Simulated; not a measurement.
Li6WO6: field gradients at two levels of theory

Cell: a Materials Project structure (computed, not necessarily an observed phase), ions relaxed with PBE at fixed cell.

```cif
data_structure
_symmetry_space_group_name_H-M 'P 1'
_symmetry_Int_Tables_number 1
_cell_length_a 5.5794
_cell_length_b 5.5794
_cell_length_c 5.5794
_cell_angle_alpha 61.166
_cell_angle_beta 61.166
_cell_angle_gamma 61.166
_cell_volume 126.04
loop_
_atom_site_label
_atom_site_type_symbol
_atom_site_fract_x
_atom_site_fract_y
_atom_site_fract_z
_atom_site_occupancy
Li1 Li 0.91451 0.28006 0.49033 1
Li2 Li 0.50967 0.08549 0.71994 1
Li3 Li 0.71994 0.50967 0.08549 1
Li4 Li 0.28006 0.49033 0.91451 1
Li5 Li 0.49033 0.91451 0.28006 1
Li6 Li 0.08549 0.71994 0.50967 1
W7 W 0.00000 0.00000 0.00000 1
O8 O 0.79518 0.09909 0.35231 1
O9 O 0.64769 0.20482 0.90091 1
O10 O 0.90091 0.64769 0.20482 1
O11 O 0.09909 0.35231 0.79518 1
O12 O 0.35231 0.79518 0.09909 1
O13 O 0.20482 0.90091 0.64769 1
```

Atoms are numbered from 1 in the order listed; like atoms form one site, named after its first atom.

First run. Method: Kohn–Sham DFT, PBE, plane waves and PAW, scalar-relativistic, 420 eV cutoff, Γ-centred 5×5×5 k-points, Fermi–Dirac smearing 0.02 eV.

```
site  atom  V_zz (10²¹ V/m²)     η
  Li     1             -0.19  0.52
   W     7              1.68  0.00
   O     8             -1.12  0.62
```

Second run. The same atoms and settings, except that spin–orbit coupling is included (fully relativistic PAW files).

(1) Given the first result, estimate the second.

Answers

(1) 

```csv
site,atom,V_zz,η,change of V_zz
Li,1,-0.19,0.52,0.00
W,7,1.71,0.00,+0.03
O,8,-1.15,0.67,-0.03
```

The largest change of V_zz is on W, from 1.68 to 1.71. In per cent, |V_zz| changes by +2 on W, +2 on O (all sites that start above 0.5).

With these PAW files V_zz is typically within 2 to 3 % of all-electron values, but misses above 10 % occur on Li.

Run times: of two timed runs behind this (inputs of 13 atoms), the shorter took 21 s of wall time and the longer 86 s, on one thread of Arm Neoverse V2. Launch command: `dft run input.yaml --threads 1 --pin off --max-ram 2560MiB --backend cpu --events-out ev --progress --plain --runs-dir out`. The hosts were shared, and the program was a development build.
